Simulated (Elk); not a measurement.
Runs of Elk 11.2.3 (patched build) on BN. Symmetry: F-43m, No. 216, cubic system. Conventional cell: a = 3.626 Å, b = 3.626 Å, c = 3.626 Å, α = 90.00°, β = 90.00°, γ = 90.00°. N (site symmetry -43m) is surrounded by 4 B at 1.57 Å. Around B (site symmetry -43m) lie 4 N at 1.57 Å. The cell is a database's computed one.

```csv
level,V0 of scaled cells (Å³/atom),B0 (GPa)
PBEsol+D3,5.83,390
PBEsol+D4,(c),394
PBEsol+D3(BJ),5.80,393
PBEsol,(a),(b)
```

Alike in all rows: task equation of state; potentials or basis APW+lo converged; no spin polarisation; cell as given; k mesh 10 × 10 × 10; smearing fermi-dirac 0.05 eV; rgkmax 10.

Estimate the missing entries.

(a) 5.86; (b) 386; (c) 5.81.

The PBEsol+D3 equation of state behind this (2 atoms in its input) took 18 min (wall time) on 2 threads of Intel Xeon Platinum 8488C (Sapphire Rapids). The host was shared, so the time is rough.
